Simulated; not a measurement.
# BiSb: competing structures

All numbers below come from an electronic-structure code, DFT PBE, scalar-relativistic, plane waves, PAW. Settings: cutoff 420 eV, Γ-centred meshes no coarser than 0.19 Å⁻¹ for metals and 0.3 Å⁻¹ for insulators (2π included), Gaussian smearing.

Temperature and zero-point effects are left out. Larger cells and other orderings weren't all tried, so the list isn't exhaustive. The k mesh leaves about 4 meV/atom of noise in metals. Spin–orbit coupling is left out. No run is spin-polarised.

```
#     started from       space group  atoms  V (Å³/atom)  ΔE (meV/atom)  gap on mesh (eV)
1    database cell     R3m (No. 160)      2         34.5              0              0.12
2  NaTl (B32) type   Fd-3m (No. 227)      4         29.5            204              0.00
3        CoSn type  P6/mmm (No. 191)      6         36.0            378              0.00
```

The lowest structure: Space group R3m (No. 160), trigonal, a = 4.485 Å, c = 11.868 Å. Sb is coordinated by 3 Bi at 3.03 Å and 3 Bi at 3.52 Å; Bi has 3 Sb at 3.03 Å and 3 Sb at 3.52 Å. Its energy against the elements is -0.007 eV/atom. Energies over the elements count from the lowest elemental structures computed at the same level, with no empirical corrections.

Space group R3m:H (No. 160). a = 4.485 Å, b = 4.485 Å, c = 11.868 Å, α = 90.00°, β = 90.00°, γ = 120.00°
| atom | site | symmetry | x | y | z |
| --- | --- | --- | --- | --- | --- |
| Sb | 3a | 3m | 0.6667 | 0.3333 | 0.1003 |
| Bi | 3a | 3m | 0.0000 | 0.0000 | 0.2331 |

The second: Space group Fd-3m (No. 227), cubic, a = 7.789 Å. Sb has 4 Bi at 3.37 Å, 4 Sb at 3.37 Å and 6 Bi at 3.89 Å; Bi has 4 Bi at 3.37 Å, 4 Sb at 3.37 Å and 6 Sb at 3.89 Å.

(1) At what pressure would number 2, the only denser structure, take over if both were incompressible?

Answers

(1) ΔE/ΔV is 204 meV/atom over 34.45 − 29.53 Å³/atom, about 6.6 GPa. This crude estimate ignores compression.

Run times: 8 of the runs behind this (inputs of 2 to 8 atoms) took 14 s to 6.7 min of wall time each (median 29 s), on 1 to 4 threads of Arm Neoverse V2 (where recorded). Some hosts were shared, and the program was a development build.
